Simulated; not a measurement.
# A vibration from a frozen displacement in ZnO

Level of theory: DFT PBE, scalar-relativistic, plane waves, PAW. Cutoff 420 eV, Γ-centred 10×10×10 k-points, Gaussian smearing of 0.05 eV. No spin polarisation. Energies are free energies at this smearing, counted from the undisturbed cell; pressure is positive in compression.

Zero of the scan (as given, not relaxed at this level; it stands at -0.9 GPa; this zinc-blende form isn't the usual structure):

```
Zn O
1.0
     0.00000    2.31450    2.31450
     2.31450    0.00000    2.31450
     2.31450    2.31450    0.00000
Zn O
1 1
Cartesian
  0.0000 0.0000 0.0000
  3.4717 3.4717 3.4717
```

Every O atom is moved by x along the Cartesian unit vector (0.000, -0.707, -0.707); the cell and all other atoms stay fixed. The cell's volume is 24.80 Å³; the moved atoms weigh 15.999 u together and the others 65.380 u. Some rows repeat others by symmetry and weren't run.

| x (Å) | ΔE (meV/cell) | total force on the moved atoms along the move (eV/Å) | pressure (GPa) |
| --- | --- | --- | --- |
| -0.1000 | 29.72 | 0.6044 | -0.2240 |
| -0.0875 | 22.67 | 0.5248 | -0.3810 |
| -0.0750 | 16.60 | 0.4468 | -0.5165 |
| -0.0625 | 11.49 | 0.3701 | -0.6308 |
| -0.0500 | 7.34 | 0.2947 | -0.7241 |
| -0.0375 | 4.12 | 0.2202 | -0.7964 |
| -0.0250 | 1.83 | 0.1464 | -0.8480 |
| -0.0125 | 0.46 | 0.0731 | -0.8790 |
| 0.0000 | 0.00 | 0.0000 | -0.8893 |
| 0.0125 | 0.46 | -0.0731 | -0.8790 |
| 0.0250 | 1.83 | -0.1464 | -0.8480 |
| 0.0375 | 4.12 | -0.2202 | -0.7964 |
| 0.0500 | 7.34 | -0.2947 | -0.7241 |
| 0.0625 | 11.49 | -0.3701 | -0.6308 |
| 0.0750 | 16.60 | -0.4468 | -0.5165 |
| 0.0875 | 22.67 | -0.5248 | -0.3810 |
| 0.1000 | 29.72 | -0.6044 | -0.2240 |

What frequency belongs to this motion?

The force constant is k = −dF/dx = 5.849 eV/Å², from the parabola through x = -0.0125, 0 and 0.0125. In every cell the moved atoms swing against the rest, so the mass is μ = m₁m₂/(m₁ + m₂) = 12.854 u, and ν̃ = 521.5 cm⁻¹ × √(|k|/μ) = 352 cm⁻¹. To first order in x, and within 1 %, the force on every atom lies along the move and, within each of the two groups, in proportion to the atom's mass, so this is itself a mode at the zone centre of this cell, taken without macroscopic field (the transverse frequency in a polar insulator).

How far does the harmonic law reach?

At x = -0.100 Å, kx²/2 = 29.25 meV against the computed 29.72 meV (+1.6 %): the well is still close to harmonic there.

Timing: 9 of the runs behind this (PBE single point; inputs of 2 atoms) needed 0.9 to 4.3 s of wall time each (median 4.2 s), on one thread (processor not recorded). The program was a development build.
